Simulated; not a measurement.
# Sc: single points about a listed cell

A set of self-consistent runs on Sc under further strains and shifts, swapped elements, distortions that keep the symmetry, to map its energy surface near the listed cell.

Computed with an electronic-structure code (DFT PBE, scalar-relativistic, plane waves, PAW, unless a step's input says otherwise).

2 further runs of the same task are left out: 1 that didn't finish, 1 set aside as unsound or not needed.

### Step 1. The structure to begin with

Symmetry: Fm-3m, No. 225, cubic system. Conventional cell: a = 4.541 Å, b = 4.541 Å, c = 4.541 Å, α = 90.00°, β = 90.00°, γ = 90.00°. Around Sc (site symmetry m-3m) lie 12 Sc at 3.21 Å.

Structure file:

```
CELL_PARAMETERS angstrom
0.00000 2.27050 2.27050
2.27050 0.00000 2.27050
2.27050 2.27050 0.00000
ATOMIC_POSITIONS crystal
Sc 0.00000 0.00000 0.00000
```

The structure comes from the Crystallography Open Database.

### Step 2. A distortion of lower symmetry

What differs from the listed cell: strain xx, yy, zz, yz, xz, xy = -9.1, -0.1, -0.1, +0.0, +0.0, +0.0 %.

input.yaml

```yaml
crystal:
  lattice:
    - [0.0, 2.26922852, 2.26922852]
    - [2.06488352, 0.0, 2.26922852]
    - [2.06488352, 2.26922852, 0.0]
  atoms:
    - { symbol: Sc, position: [0.0, 0.0, 0.0] }
basis:
  ecutwfc: 420
kpoints:
  mp_grid: { grid: [14, 14, 14] }
hamiltonian:
  xc: pbe
scf:
  occupations: { method: gaussian, width: 0.1 }
output:
  forces: true
  stress: true
  eigenvalues: true
```

Started as:

```bash
$ dft run input.yaml --threads 1 --pin off --max-ram 1331MiB --backend cpu --events-out ev --progress --plain --runs-dir out
```

Output:

```text
Warning: RAYON_NUM_THREADS=1 ignored (pool sized by the plan → 1); use --threads N
Engine: dft, x86_64-unknown-linux-gnu
Pseudopotentials: kind: paw
Pseudopotential: Sc, paw, valence charge 11, recommended cutoff 420 eV (normal), Sc.paw
Functional definition: PBE
  parameter kappa = 0.804
  parameter beta = 0.06672455060314922
  exchange = pbe_x(kappa = kappa, mu = beta*pi^2/3)
  correlation = pbe_c(beta = beta)
Crystal: 1 atoms, lattice volume = 21.266 Å³
Basis set: ecut = 420 eV, 411 PW (Γ), exchange–correlation on 48×48×48 points (8 copies of the dense FFT grid, shifted against one another)
Bands: 10, of which v1, the nominal top of the filled ones, is band 6 counted from 1 (5 counted from 0)
Symmetry: 16 space group operations
Space group: I4/mmm (ITA 139), of the structure as read, at distance tolerance 2.8e-5 Å
k-points: 244 of 2744
Non-local potential: Sc, projectors of the file, l = 0: 3, l = 1: 2, l = 2: 3, l = 3: 1
PAW form: soft (Blöchl's): semilocal exchange-correlation on the pseudo side does not see the compensation charge
PAW one-centre angular grid: Sc, 590 points (default); XC on 64 Gauss nodes
Initial density: superposition of atomic densities (neutral atoms: chi_scale 0, normalization atom), corrected by the library's trained network
Initial wavefunctions: pseudopotential atomic-orbital guess
Functional: x = pbe(κ = 0.804, μ = 0.2195149727645171), c = pbe(β = 0.06672455060314922)
SCF iter   1: F=—  HF=-2135.664183 eV  |F-HF|=—  |Δ(HF+E_count)|=         —  Δρ=2.06e-3  dr2=7.53e-4  ethr=1.77e-3  ⟨swp⟩=4.2  Hψ=12515  notcnv=0
preconditioner: auto → none  [metal: Δε(μ)=0.003 eV  Ē_g=4.367 eV  σ=0.100 eV  W_gap=0.02  n_scr=0 (ndim 8)  ℏωp=13.9 eV  f_vac=0.000  D(μ)=1.67/eV (n_scr^D=14)]
SCF iter   2: F=—  HF=-2135.663883 eV  |F-HF|=—  |Δ(HF+E_count)|=   3.01e-4  Δρ=8.94e-4  dr2=7.99e-5  ethr=6.85e-6  ⟨swp⟩=1.2  Hψ=4479  notcnv=0
SCF iter   3: F=—  HF=-2135.663905 eV  |F-HF|=—  |Δ(HF+E_count)|=   2.19e-5  Δρ=2.93e-4  dr2=1.28e-5  ethr=7.26e-7  ⟨swp⟩=2.7  Hψ=3693  notcnv=0
SCF iter   4: F=—  HF=-2135.663909 eV  |F-HF|=—  |Δ(HF+E_count)|=   3.95e-6  Δρ=5.95e-5  dr2=3.49e-7  ethr=1.16e-7  ⟨swp⟩=1.8  Hψ=2702  notcnv=0
iter 5 did not close the SCF: its close was put off for the readings that it lacked (scf_convergence_deferred on its scf_iter line)
SCF iter   5: F=-2135.663909 eV  HF=-2135.663909 eV  |F-HF|=1.61e-8  |Δ(HF+E_count)|=   2.69e-7  Δρ=9.29e-6  dr2=2.34e-8  ethr=3.17e-9  ⟨swp⟩=2.5  Hψ=3534  notcnv=0
SCF iter   6: F=-2135.663909 eV  HF=-2135.663909 eV  |F-HF|=1.32e-9  |Δ(HF+E_count)|=   7.44e-9  Δρ=2.82e-6  dr2=2.05e-9  ethr=2.13e-10  ⟨swp⟩=2.3  Hψ=7612  notcnv=0
SCF 1 converged in 6 iterations: F = -2135.663909 eV  dr2 = 2.05e-9
SCF converged after 6 iterations
Free energy (F): -2135.663909 eV
Harris-Foulkes:  -2135.663909 eV  (|F-HF|=1.32e-9)
Internal energy: -2135.655570 eV  (E = F + TS)
E sigma→0 (E₀):  -2135.659739 eV
Entropy (-TS):   -0.008339 eV (-8.339 meV/atom)
Fermi energy:    11.131108 eV
--- Per-component energies (eV) ---
  E_band       = -145.632560
  E_kinetic    = 263.183134
  E_local      = -781.808990  (includes V_loc(G=0)·N_el)
  E_nonlocal   = 84.333832
  E_hartree    = 267.770778
  E_xc         = -104.974841
  E_vxc        = -130.038733  (∫ρ·V_xc dr)
  E_paw        = -956.012443  (= ΣΔE_a)
  E_vpaw       = -116.844732  (= ΣTr[D̂ρ^β])
  E_aug_tail   = 0.000009  (compensation charges beyond the density's cutoff)
  E_ewald      = -908.147049
  E_smearing   = -0.008339  (= −TS)
  E_closure    = 0.000000  (closes the sum)
  Σ components = -2135.663909   (vs F -2135.663909, Δ=0.00e0)
--- Forces (eV/Å), atoms counted from 1 ---
  atom   1  Sc     0.00000000    -0.00000000     0.00000000
  max |Σ_I F_I| component: 7.70e-34 eV/Å
--- Stress (GPa, compression-positive) ---
       11.173992      -0.000000       0.000000
       -0.000000       8.791608       0.000000
        0.000000       0.000000       8.791608
  P = ⅓ Tr σ = 9.5857 GPa (95.857 kbar)
--- Band table (eV; the first three rows and the last of 244) ---
  k-point 0: bands = ["-37.9437", "-16.2455", "-16.2455", "-16.2455", "5.6896", "12.7225", "12.7225", "13.3624", "14.1264", "14.8858"]
  k-point 1: bands = ["-37.9382", "-16.2792", "-16.2516", "-16.2476", "5.8380", "12.6730", "12.7746", "13.3493", "14.1023", "14.8303"]
  k-point 2: bands = ["-37.9228", "-16.3726", "-16.2687", "-16.2535", "6.2672", "12.4602", "12.8707", "13.3940", "14.1026", "14.7101"]
  k-point 243: bands = ["-37.8065", "-16.6746", "-16.5713", "-16.5090", "10.3669", "11.0399", "11.5440", "14.3493", "15.6657", "18.7143"]
```

Run time: 7.3 s. Hardware: 1 thread of an x86-64 CPU, shared host; peak memory 0.36 GiB.

### Step 3. Substitution of an element, cell strained: Sc → Tl, first probe

What differs from the listed cell: Tl takes all sites of Sc, and lengths are scaled by 0.912 as a first guess of the size; strain xx, yy, zz, yz, xz, xy = +1.3, +1.3, +1.3, +0.0, +0.0, +0.0 %.

input.yaml

```yaml
crystal:
  lattice:
    - [0.0, 2.0971773757, 2.0971773757]
    - [2.0971773757, 0.0, 2.0971773757]
    - [2.0971773757, 2.0971773757, 0.0]
  atoms:
    - { symbol: Tl, position: [0.0, 0.0, 0.0] }
basis:
  ecutwfc: 420
kpoints:
  mp_grid: { grid: [8, 8, 8] }
hamiltonian:
  xc: pbe
scf:
  occupations: { method: gaussian, width: 0.1 }
output:
  forces: true
  stress: true
  eigenvalues: true
```

Started as:

```bash
$ dft run input.yaml --threads 1 --pin off --max-ram 1331MiB --backend cpu --events-out ev --progress --plain --runs-dir out
```

Output:

```text
[... 28 lines left out ...]
SCF 1 converged in 6 iterations: F = -11442.761079 eV  dr2 = 3.42e-9
SCF converged after 6 iterations
Free energy (F): -11442.761079 eV
Harris-Foulkes:  -11442.761079 eV  (|F-HF|=2.72e-9)
Internal energy: -11442.755883 eV  (E = F + TS)
E sigma→0 (E₀):  -11442.758481 eV
Entropy (-TS):   -0.005196 eV (-5.196 meV/atom)
Fermi energy:    18.946866 eV
--- Per-component energies (eV) ---
  E_band       = 99.944406
  E_kinetic    = 341.878443
  E_local      = -607.416776  (includes V_loc(G=0)·N_el)
  E_nonlocal   = 317.820045
  E_hartree    = 234.184566
  E_xc         = -234.530195
  E_vxc        = -147.368735  (∫ρ·V_xc dr)
  E_paw        = -10164.636924  (= ΣΔE_a)
  E_vpaw       = -273.335915  (= ΣTr[D̂ρ^β])
  E_aug_tail   = 0.000032  (compensation charges beyond the density's cutoff)
  E_ewald      = -1330.055075
  E_smearing   = -0.005196  (= −TS)
  E_closure    = -0.000000  (closes the sum)
  Σ components = -11442.761079   (vs F -11442.761079, Δ=0.00e0)
--- Forces (eV/Å), atoms counted from 1 ---
  atom   1  Tl     0.00000000     0.00000000     0.00000000
  max |Σ_I F_I| component: 6.16e-32 eV/Å
--- Stress (GPa, compression-positive) ---
       59.851273      -0.000000       0.000000
       -0.000000      59.851273      -0.000000
        0.000000      -0.000000      59.851273
  P = ⅓ Tr σ = 59.8513 GPa (598.513 kbar)
--- Band table (eV; the first three rows and the last of 29) ---
  k-point 0: bands = ["4.4968", "5.6369", "5.6369", "5.6369", "6.4298", "6.4298", "29.3873", "32.0561", "32.0561", "32.0561", "37.3260"]
  k-point 1: bands = ["4.9140", "5.6561", "5.7345", "5.7345", "6.4130", "6.4130", "28.2943", "30.0723", "32.1210", "32.1210", "35.9878"]
  k-point 2: bands = ["5.0052", "5.8057", "5.8057", "6.5618", "6.5618", "6.9456", "23.1157", "29.9954", "31.6308", "31.6308", "35.0244"]
  k-point 28: bands = ["5.2502", "5.6363", "5.6363", "6.5120", "7.2809", "16.1682", "18.6525", "18.6525", "21.1527", "35.5343", "35.5343"]
```

Wall time 2.4 s (1 thread of an x86-64 CPU, shared host); peak memory 0.27 GiB.

### Step 4. Substitution of an element, cell strained: Sc → Tl

Edit input.yaml of step 3 so:

```diff
@@ -10,3 +10,3 @@
 kpoints:
-  mp_grid: { grid: [8, 8, 8] }
+  mp_grid: { grid: [18, 18, 18] }
 hamiltonian:
```

Started as:

```bash
$ dft run input.yaml --threads 1 --pin off --max-ram 1331MiB --backend cpu --events-out ev --progress --plain --runs-dir out
```

Output:

```text
Warning: RAYON_NUM_THREADS=1 ignored (pool sized by the plan → 1); use --threads N
[... 2 set-up lines as earlier in the session ...]
Pseudopotential: Tl, paw, valence charge 13, recommended cutoff 420 eV (normal), Tl.paw
[... 5 set-up lines as earlier in the session ...]
Crystal: 1 atoms, lattice volume = 18.447 Å³
Basis set: ecut = 420 eV, 339 PW (Γ), exchange–correlation on 40×40×40 points (8 copies of the dense FFT grid, shifted against one another)
Bands: 11, of which v1, the nominal top of the filled ones, is band 7 counted from 1 (6 counted from 0)
Symmetry: 48 space group operations
Space group: Fm-3m (ITA 225), of the structure as read, at distance tolerance 2.6e-5 Å
k-points: 195 of 5832
Non-local potential: Tl, projectors of the file, l = 0: 2, l = 1: 2, l = 2: 2, l = 3: 1
[... 1 set-up line as earlier in the session ...]
PAW one-centre angular grid: Tl, 590 points (default); XC on 64 Gauss nodes
[... 3 set-up lines as earlier in the session ...]
SCF iter   1: F=—  HF=-11442.789281 eV  |F-HF|=—  |Δ(HF+E_count)|=         —  Δρ=2.12e-3  dr2=7.33e-4  ethr=1.77e-3  ⟨swp⟩=5.2  Hψ=13616  notcnv=0
preconditioner: auto → none  [metal: Δε(μ)=0.105 eV  Ē_g=20.765 eV  σ=0.100 eV  W_gap=0.50  n_scr=0 (ndim 8)  ℏωp=31.2 eV  f_vac=0.000  D(μ)=0.21/eV (n_scr^D=0)]
SCF iter   2: F=—  HF=-11442.788763 eV  |F-HF|=—  |Δ(HF+E_count)|=   5.19e-4  Δρ=1.00e-3  dr2=1.51e-4  ethr=5.64e-6  ⟨swp⟩=2.4  Hψ=4929  notcnv=0
SCF iter   3: F=—  HF=-11442.788732 eV  |F-HF|=—  |Δ(HF+E_count)|=   3.10e-5  Δρ=4.80e-4  dr2=2.57e-5  ethr=1.16e-6  ⟨swp⟩=2.2  Hψ=3304  notcnv=0
SCF iter   4: F=—  HF=-11442.788752 eV  |F-HF|=—  |Δ(HF+E_count)|=   1.98e-5  Δρ=1.98e-4  dr2=7.55e-6  ethr=1.98e-7  ⟨swp⟩=2.0  Hψ=3295  notcnv=0
SCF iter   5: F=—  HF=-11442.788749 eV  |F-HF|=—  |Δ(HF+E_count)|=   2.72e-6  Δρ=8.12e-5  dr2=1.30e-6  ethr=5.81e-8  ⟨swp⟩=2.1  Hψ=3144  notcnv=0
SCF iter   6: F=-11442.788748 eV  HF=-11442.788748 eV  |F-HF|=4.71e-8  |Δ(HF+E_count)|=   5.18e-7  Δρ=1.72e-5  dr2=5.83e-8  ethr=7.69e-10  ⟨swp⟩=4.3  Hψ=9064  notcnv=0
SCF 1 converged in 6 iterations: F = -11442.788748 eV  dr2 = 5.83e-8
SCF converged after 6 iterations
Free energy (F): -11442.788748 eV
Harris-Foulkes:  -11442.788748 eV  (|F-HF|=4.71e-8)
Internal energy: -11442.787706 eV  (E = F + TS)
E sigma→0 (E₀):  -11442.788227 eV
Entropy (-TS):   -0.001042 eV (-1.042 meV/atom)
Fermi energy:    18.676704 eV
--- Per-component energies (eV) ---
  E_band       = 99.882512
  E_kinetic    = 341.895621
  E_local      = -607.455992  (includes V_loc(G=0)·N_el)
  E_nonlocal   = 317.850766
  E_hartree    = 234.216327
  E_xc         = -234.458813
  E_vxc        = -147.283639  (∫ρ·V_xc dr)
  E_paw        = -10164.780573  (= ΣΔE_a)
  E_vpaw       = -273.549392  (= ΣTr[D̂ρ^β])
  E_aug_tail   = 0.000032  (compensation charges beyond the density's cutoff)
  E_ewald      = -1330.055075
  E_smearing   = -0.001042  (= −TS)
  E_closure    = 0.000000  (closes the sum)
  Σ components = -11442.788748   (vs F -11442.788748, Δ=0.00e0)
--- Forces (eV/Å), atoms counted from 1 ---
  atom   1  Tl    -0.00000000     0.00000000    -0.00000000
  max |Σ_I F_I| component: 1.44e-32 eV/Å
--- Stress (GPa, compression-positive) ---
       59.525502       0.000000       0.000000
        0.000000      59.525502       0.000000
        0.000000       0.000000      59.525502
  P = ⅓ Tr σ = 59.5255 GPa (595.255 kbar)
--- Band table (eV; the first three rows and the last of 195) ---
  k-point 0: bands = ["4.4943", "5.6340", "5.6340", "5.6340", "6.4285", "6.4285", "29.3822", "32.0557", "32.0557", "32.0557", "37.3191"]
  k-point 1: bands = ["4.5892", "5.6241", "5.6563", "5.6563", "6.4223", "6.4223", "29.3907", "31.2175", "32.0785", "32.0785", "37.3418"]
  k-point 2: bands = ["4.8406", "5.6313", "5.7145", "5.7145", "6.4121", "6.4121", "28.7448", "30.1132", "32.1175", "32.1175", "36.2478"]
  k-point 194: bands = ["5.2227", "5.4222", "5.8595", "6.5354", "7.2780", "16.1713", "17.9980", "19.3195", "21.1928", "34.7020", "35.8372"]
```

Run time: 6.3 s. Hardware: 1 thread of an x86-64 CPU, shared host; peak memory 0.33 GiB.

### Step 5. Substitution of an element, cell strained: Sc → Tl, first probe

The change: Tl takes all sites of Sc, and lengths are scaled by 0.912 as a first guess of the size; strain xx, yy, zz, yz, xz, xy = -0.8, -0.8, -0.8, +0.0, +0.0, +0.0 %.

input.yaml

```yaml
crystal:
  lattice:
    - [0.0, 2.0540352046, 2.0540352046]
    - [2.0540352046, 0.0, 2.0540352046]
    - [2.0540352046, 2.0540352046, 0.0]
  atoms:
    - { symbol: Tl, position: [0.0, 0.0, 0.0] }
basis:
  ecutwfc: 420
kpoints:
  mp_grid: { grid: [8, 8, 8] }
hamiltonian:
  xc: pbe
scf:
  occupations: { method: gaussian, width: 0.1 }
output:
  forces: true
  stress: true
  eigenvalues: true
```

Started as:

```bash
$ dft run input.yaml --threads 1 --pin off --max-ram 1331MiB --backend cpu --events-out ev --progress --plain --runs-dir out
```

Output:

```text
[... 28 lines left out ...]
SCF 1 converged in 6 iterations: F = -11442.279441 eV  dr2 = 2.09e-9
SCF converged after 6 iterations
Free energy (F): -11442.279441 eV
Harris-Foulkes:  -11442.279441 eV  (|F-HF|=1.64e-9)
Internal energy: -11442.274341 eV  (E = F + TS)
E sigma→0 (E₀):  -11442.276891 eV
Entropy (-TS):   -0.005100 eV (-5.100 meV/atom)
Fermi energy:    20.531440 eV
--- Per-component energies (eV) ---
  E_band       = 116.156905
  E_kinetic    = 343.738683
  E_local      = -568.329168  (includes V_loc(G=0)·N_el)
  E_nonlocal   = 318.112668
  E_hartree    = 222.235079
  E_xc         = -235.305611
  E_vxc        = -148.403870  (∫ρ·V_xc dr)
  E_paw        = -10164.734981  (= ΣΔE_a)
  E_vpaw       = -273.430218  (= ΣTr[D̂ρ^β])
  E_aug_tail   = 0.000033  (compensation charges beyond the density's cutoff)
  E_ewald      = -1357.991044
  E_smearing   = -0.005100  (= −TS)
  E_closure    = -0.000000  (closes the sum)
  Σ components = -11442.279441   (vs F -11442.279441, Δ=0.00e0)
--- Forces (eV/Å), atoms counted from 1 ---
  atom   1  Tl    -0.00000000    -0.00000000     0.00000000
  max |Σ_I F_I| component: 8.22e-32 eV/Å
--- Stress (GPa, compression-positive) ---
       79.515533       0.000000       0.000000
        0.000000      79.515533       0.000000
        0.000000       0.000000      79.515533
  P = ⅓ Tr σ = 79.5155 GPa (795.155 kbar)
--- Band table (eV; the first three rows and the last of 29) ---
  k-point 0: bands = ["5.2478", "6.8208", "6.8208", "6.8208", "7.7319", "7.7319", "30.7319", "33.8441", "33.8441", "33.8441", "39.2933"]
  k-point 1: bands = ["5.7102", "6.8099", "6.9314", "6.9314", "7.7108", "7.7108", "30.0329", "31.5784", "34.0336", "34.0336", "37.9548"]
  k-point 2: bands = ["6.0058", "7.0118", "7.0118", "7.8778", "7.8778", "7.9517", "24.8656", "31.4478", "33.7360", "33.7360", "36.8996"]
  k-point 28: bands = ["6.3426", "6.7917", "6.7917", "7.8099", "8.7040", "17.8398", "20.1228", "20.1228", "22.7683", "37.3904", "37.3904"]
```

Run time: 1.9 s. Hardware: 1 thread of an x86-64 CPU, shared host; peak memory 0.28 GiB.

### Step 6. One element swapped, cell strained: Sc → Tl

Edit input.yaml of step 5 so:

```diff
@@ -10,3 +10,3 @@
 kpoints:
-  mp_grid: { grid: [8, 8, 8] }
+  mp_grid: { grid: [18, 18, 18] }
 hamiltonian:
```

Started as:

```bash
$ dft run input.yaml --threads 1 --pin off --max-ram 1331MiB --backend cpu --events-out ev --progress --plain --runs-dir out
```

Output:

```text
Warning: RAYON_NUM_THREADS=1 ignored (pool sized by the plan → 1); use --threads N
[... 8 set-up lines as earlier in the session ...]
Crystal: 1 atoms, lattice volume = 17.332 Å³
Basis set: ecut = 420 eV, 331 PW (Γ), exchange–correlation on 40×40×40 points (8 copies of the dense FFT grid, shifted against one another)
Bands: 11, of which v1, the nominal top of the filled ones, is band 7 counted from 1 (6 counted from 0)
[... 2 set-up lines as earlier in the session ...]
k-points: 195 of 5832
[... 6 set-up lines as earlier in the session ...]
SCF iter   1: F=—  HF=-11442.310272 eV  |F-HF|=—  |Δ(HF+E_count)|=         —  Δρ=3.17e-3  dr2=1.85e-3  ethr=1.77e-3  ⟨swp⟩=5.2  Hψ=13678  notcnv=0
preconditioner: auto → none  [metal: Δε(μ)=0.068 eV  Ē_g=21.342 eV  σ=0.100 eV  W_gap=0.35  n_scr=0 (ndim 8)  ℏωp=32.2 eV  f_vac=0.000  D(μ)=0.22/eV (n_scr^D=0)]
SCF iter   2: F=—  HF=-11442.309431 eV  |F-HF|=—  |Δ(HF+E_count)|=   8.41e-4  Δρ=1.41e-3  dr2=2.34e-4  ethr=1.42e-5  ⟨swp⟩=2.5  Hψ=5030  notcnv=0
SCF iter   3: F=—  HF=-11442.309401 eV  |F-HF|=—  |Δ(HF+E_count)|=   3.02e-5  Δρ=6.39e-4  dr2=3.83e-5  ethr=1.80e-6  ⟨swp⟩=2.1  Hψ=3261  notcnv=0
SCF iter   4: F=—  HF=-11442.309426 eV  |F-HF|=—  |Δ(HF+E_count)|=   2.54e-5  Δρ=1.74e-4  dr2=5.34e-6  ethr=2.95e-7  ⟨swp⟩=2.0  Hψ=3199  notcnv=0
SCF iter   5: F=—  HF=-11442.309424 eV  |F-HF|=—  |Δ(HF+E_count)|=   2.09e-6  Δρ=5.53e-5  dr2=5.53e-7  ethr=4.11e-8  ⟨swp⟩=2.2  Hψ=3272  notcnv=0
SCF iter   6: F=-11442.309424 eV  HF=-11442.309424 eV  |F-HF|=2.65e-9  |Δ(HF+E_count)|=   2.26e-7  Δρ=4.23e-6  dr2=3.42e-9  ethr=7.69e-10  ⟨swp⟩=5.9  Hψ=9935  notcnv=0
SCF 1 converged in 6 iterations: F = -11442.309424 eV  dr2 = 3.42e-9
SCF converged after 6 iterations
Free energy (F): -11442.309424 eV
Harris-Foulkes:  -11442.309424 eV  (|F-HF|=2.65e-9)
Internal energy: -11442.308319 eV  (E = F + TS)
E sigma→0 (E₀):  -11442.308872 eV
Entropy (-TS):   -0.001105 eV (-1.105 meV/atom)
Fermi energy:    20.226339 eV
--- Per-component energies (eV) ---
  E_band       = 116.103662
  E_kinetic    = 343.763549
  E_local      = -568.383588  (includes V_loc(G=0)·N_el)
  E_nonlocal   = 318.144856
  E_hartree    = 222.279799
  E_xc         = -235.228057
  E_vxc        = -148.311785  (∫ρ·V_xc dr)
  E_paw        = -10164.893866  (= ΣΔE_a)
  E_vpaw       = -273.667233  (= ΣTr[D̂ρ^β])
  E_aug_tail   = 0.000033  (compensation charges beyond the density's cutoff)
  E_ewald      = -1357.991044
  E_smearing   = -0.001105  (= −TS)
  E_closure    = -0.000000  (closes the sum)
  Σ components = -11442.309424   (vs F -11442.309424, Δ=0.00e0)
--- Forces (eV/Å), atoms counted from 1 ---
  atom   1  Tl    -0.00000000     0.00000000    -0.00000000
  max |Σ_I F_I| component: 2.05e-31 eV/Å
--- Stress (GPa, compression-positive) ---
       79.181996       0.000000      -0.000000
        0.000000      79.181996       0.000000
        0.000000       0.000000      79.181996
  P = ⅓ Tr σ = 79.1820 GPa (791.820 kbar)
--- Band table (eV; the first three rows and the last of 195) ---
  k-point 0: bands = ["5.2454", "6.8189", "6.8189", "6.8189", "7.7316", "7.7316", "30.7266", "33.8439", "33.8439", "33.8439", "39.2872"]
  k-point 1: bands = ["5.3461", "6.8061", "6.8442", "6.8442", "7.7241", "7.7241", "30.7621", "33.0193", "33.8918", "33.8918", "39.4397"]
  k-point 2: bands = ["5.6227", "6.7971", "6.9101", "6.9101", "7.7113", "7.7113", "30.4038", "31.6875", "34.0050", "34.0050", "38.2513"]
  k-point 194: bands = ["6.3122", "6.5509", "7.0465", "7.8384", "8.7022", "17.8462", "19.4317", "20.8223", "22.8072", "36.5712", "38.0243"]
```

It took 5.5 s on 1 thread of an x86-64 CPU, shared host; peak memory 0.32 GiB.

[end of part 1 of 2]
